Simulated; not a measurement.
# NbAs: the effect of functional

The system is NbAs.

```xyz
4
Lattice="-1.7025 1.7025 5.7611 1.7025 -1.7025 5.7611 1.7025 1.7025 -5.7611" Properties=species:S:1:pos:R:3 pbc="T T T"
Nb    0.0000    1.7025    0.0000
Nb    0.0000    0.0000    8.6416
As    0.0000    1.7025    4.7932
As    0.0000    0.0000    1.9127
```

The cell isn't the ideal one: volume scaled by 0.96.

Alike in all runs:

```yaml
Program: an electronic-structure code
Task: single point
Potentials_or_basis: all-electron LAPW, scalar-relativistic
Basis_error_allowed: 0.002 eV/atom
k_mesh: 11 × 11 × 11
Occupations: fermi-dirac, width 0.05 eV
Spin: no spin polarisation
```

```tsv
functional	cutoff	gap on the mesh (eV)	pressure (GPa)	largest force (eV/Å)
LDA	254 eV (chosen from the basis error)	?	?	?
PBEsol	255 eV (chosen from the basis error)	0.03	5.2	0.34
r2SCAN	255 eV (chosen from the basis error)	none	10.0	0.33
```

Question: What does the run with functional LDA give?

Answer: gap on the mesh none; pressure 1.7 GPa; largest force 0.33 eV/Å.

Caveats: an odd mesh through Γ misses points on the zone boundary, where band edges often lie (some runs).

A gap of «none» marks a metal or a gap under the smearing width.

Wall-clock times with 4 atoms in the input: PBEsol single point, 2.6 min; LDA single point, 2.7 min; r2SCAN single point, 2.8 min. They ran on 2 threads of Arm Neoverse V1. The times give a sense of scale, and aren't a controlled comparison. The hosts were shared with other jobs. The program was a development build.
